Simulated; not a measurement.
# KCaF3 in 5 trial structures

KCaF3 was placed in 5 structures, taken from a database of computed structures, borrowed from other compounds or built from prototypes, and relaxed with PBEsol and then r2SCAN+rVV10, symmetry kept. Energies are static, from a final single point; gaps are the least over its mesh and special points. Computed values for non-magnetic cells; some structures come from databases, others from prototypes and may be hypothetical.

```json
{"start": "NaFeF3 type (No. 63)", "ends in": "Cmcm", "volume (Å³/atom)": "15.88", "energy, r2SCAN+rVV10 (meV/atom)": "0", "gap, r2SCAN+rVV10 (eV)": "7.71", "shaken (PBEsol)": "not tested"}
{"start": "KVCl3 type (No. 194)", "ends in": "P6_3/mmc", "volume (Å³/atom)": "17.97", "energy, r2SCAN+rVV10 (meV/atom)": "193", "gap, r2SCAN+rVV10 (eV)": "6.58", "shaken (PBEsol)": "not tested"}
{"start": "database cell Pm-3m (5 atoms)", "ends in": "Pm-3m", "volume (Å³/atom)": "16.98", "energy, r2SCAN+rVV10 (meV/atom)": "7", "gap, r2SCAN+rVV10 (eV)": "7.11", "shaken (PBEsol)": "distorts, same energy"}
{"start": "cubic perovskite", "ends in": "Pm-3m", "volume (Å³/atom)": "16.98", "energy, r2SCAN+rVV10 (meV/atom)": "7", "gap, r2SCAN+rVV10 (eV)": "7.11", "shaken (PBEsol)": "distorts, same energy"}
{"start": "NaNbO3 type (No. 148)", "ends in": "R-3", "volume (Å³/atom)": "17.67", "energy, r2SCAN+rVV10 (meV/atom)": "18", "gap, r2SCAN+rVV10 (eV)": "7.18", "shaken (PBEsol)": "not tested"}
```
Energies count from the lowest cell; the last column tells what a randomly displaced small cell does when relaxed without symmetry, which tests only the distortions that fit it.

The two lowest cells, from NaFeF3 type (No. 63) and database cell Pm-3m (5 atoms), differ by 7 meV an atom, too little for a functional to decide. Other structures, not tried here, could lie lower.

The start from cubic perovskite relaxes into the same structure as database cell Pm-3m (5 atoms).

The cells in order of energy (the first three):
- NaFeF3 type (No. 63): Cmcm, 15.88 Å³ an atom. K has 8 F at 2.61–2.84 Å; Ca has 6 F at 2.21–2.27 Å; F has 2 Ca at 2.21 Å and 2 K at 2.61 Å; F has 2 Ca at 2.27 Å and 3 K at 2.76–2.84 Å.
- database cell Pm-3m (5 atoms): Pm-3m, 16.98 Å³ an atom. K is surrounded by 12 F at 3.11 Å; Ca is surrounded by 6 F at 2.20 Å; F is surrounded by 2 Ca at 2.20 Å and 4 K at 3.11 Å.
- NaNbO3 type (No. 148): R-3, 17.67 Å³ an atom. K is surrounded by 6 F at 2.58–2.70 Å; Ca is surrounded by 6 F at 2.24–2.28 Å; F is surrounded by 2 Ca at 2.24–2.28 Å and 2 K at 2.58–2.70 Å.

The lowest symmetric cell:
```xyz
10
Lattice="1.7074 -5.6291 0.0000 1.7074 5.6291 0.0000 0.0000 0.0000 8.2605" Properties=species:S:1:pos:R:3 pbc="T T T"
K     1.7074    2.7645    6.1954
K     1.7074   -2.7645    2.0651
Ca    0.0000    0.0000    0.0000
Ca    0.0000    0.0000    4.1303
F     1.7074   -4.8336    6.1954
F     1.7074    4.8336    2.0651
F     1.7074    1.4274    0.4430
F     1.7074   -1.4274    7.8176
F     1.7074    1.4274    3.6873
F     1.7074   -1.4274    4.5733
```

Wall times with 5 to 10 atoms in the input: r2SCAN+rVV10 single point (5 runs), 6.2 to 21 s each; PBEsol relaxation (7 runs), 6.6 s to 1.7 min each; r2SCAN+rVV10 relaxation (5 runs), 19 to 95 s each. They ran on 2 to 4 threads of various Arm Neoverse and Intel Xeon processors. Launch command of the longest: `dft run input.yaml --threads 2 --pin off --max-ram 2211MiB --backend cpu --events-out ev --progress --plain --runs-dir out`. This isn't a like-for-like benchmark. The hosts were shared with other jobs. The program was a development build.
